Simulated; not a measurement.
LuSb:

```
Lu Sb
1.0
     0.00000    3.03933    3.03933
     3.03933    0.00000    3.03933
     3.03933    3.03933    0.00000
Lu Sb
1 1
Direct
  0.00000 0.00000 0.00000
  0.50000 0.50000 0.50000
```

The cell is a database's computed one.

```yaml
Program: an electronic-structure code
Task: relaxation of cell and atoms
Functional: PBEsol
Dispersion: D3(BJ)
Potentials_or_basis: all-electron LAPW, scalar-relativistic
Basis_error_allowed: 0.001 eV/atom
k_mesh: 8 × 8 × 8
Occupations: fermi-dirac, width 0.05 eV
Spin: no spin polarisation
```

At the start: volume 28.08 Å³/atom.

**Question.** Where does the relaxation end?

**Answer.** Over 5 steps the energy falls by 37.6 meV/atom and the volume is 25.88 Å³/atom (-7.8 %); space group Fm-3m (No. 225, to 0.05 Å).

Step by step:
```csv
step,energy change (eV),largest force (eV/Å),volume (Å³)
1,0.0000,0.0000,56.15
2,-0.0238,0.0000,48.48
3,-0.0745,0.0000,52.12
4,-0.0752,0.0000,51.75
5,-0.0752,0.0000,51.75
```

Final structure:
```xyz
2
Lattice="0.0000 2.9578 2.9578 2.9578 0.0000 2.9578 2.9578 2.9578 0.0000" Properties=species:S:1:pos:R:3 pbc="T T T"
Lu    0.0000    0.0000    0.0000
Sb    2.9578    2.9578    2.9578
```

Timing: the PBEsol+D3(BJ) cell relaxation behind this (2 atoms in its input) took 44 s of wall time on one thread of Arm Neoverse V2, with a peak memory of 0.34 GiB. The command was `dft run input.yaml --threads 1 --pin off --max-ram 3072MiB --backend cpu --events-out ev --progress --plain --runs-dir out`. The host was shared with other jobs. The program was a development build.
